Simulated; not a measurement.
MnS:

```
Mn S
1.0
     0.00000    2.47346    2.47346
     2.47346    0.00000    2.47346
     2.47346    2.47346    0.00000
Mn S
1 1
Direct
  0.00000 0.00000 0.00000
  0.75000 0.75000 0.75000
```

The cell is a database's computed one.

- Program: an electronic-structure code
- Task: relaxation of cell and atoms
- Functional: PBEsol
- Potentials or basis: built-in PAW
- Cutoff: 420 eV (not typed: the program's choice for these potentials)
- k mesh: 9 × 9 × 9
- Occupations: fermi-dirac, width 0.05 eV
- Spin: collinear spin, ferromagnetic start
- Starting moments: [4.0, 0.0] μB
- Hubbard terms: Mn d U = 6 eV

At the start: volume 15.13 Å³/atom.

**Question.** How do energy, volume and symmetry change on relaxing?

**Answer.** It ends after 11 steps and the volume is 23.24 Å³/atom (+53.6 %); space group F-43m (No. 216, to 0.05 Å); moment 5.00 μB per cell.

Step by step:
```tsv
step	energy change (eV)	largest force (eV/Å)	volume (Å³)
1	0.0000	0.0000	30.27
2	-1.3316	0.0000	34.91
3	-2.0037	0.0000	40.01
4	-2.1730	0.0000	43.87
5	-2.1826	0.0000	45.24
6	-2.1827	0.0000	45.14
7	-2.2310	0.0000	45.14
8	-2.2381	0.0000	46.15
9	-2.2386	0.0000	46.48
10	-2.2388	0.0000	46.48
11	-2.2388	0.0000	46.48
```

Final structure:
```xyz
2
Lattice="0.0000 2.8536 2.8536 2.8536 0.0000 2.8536 2.8536 2.8536 0.0000" Properties=species:S:1:pos:R:3 pbc="T T T"
Mn    0.0000    0.0000    0.0000
S     4.2805    4.2805    4.2805
```

Caveat: the magnetic or orbital state may not be the lowest; the electronic state changed during the relaxation; the volume moved by over 15 %; the plane-wave basis is chosen anew once the cell has moved, so the energies of steps on either side of that aren't comparable; a cell with one magnetic atom can't hold antiferromagnetic order, which such compounds often take; the PAW data sets come from PBE, with cores solved anew for the run's functional, which leaves a small shift of forces and pressure.

Time and hardware: the PBEsol+U cell relaxation behind this (2 atoms in its input) took 33 s on 2 threads of Arm Neoverse V1, with a peak memory of 0.39 GiB. Launch command: `dft run input.yaml --threads 2 --pin off --max-ram 5632MiB --backend cpu --events-out ev --progress --plain --runs-dir out`. The host was shared, and the program was a development build.
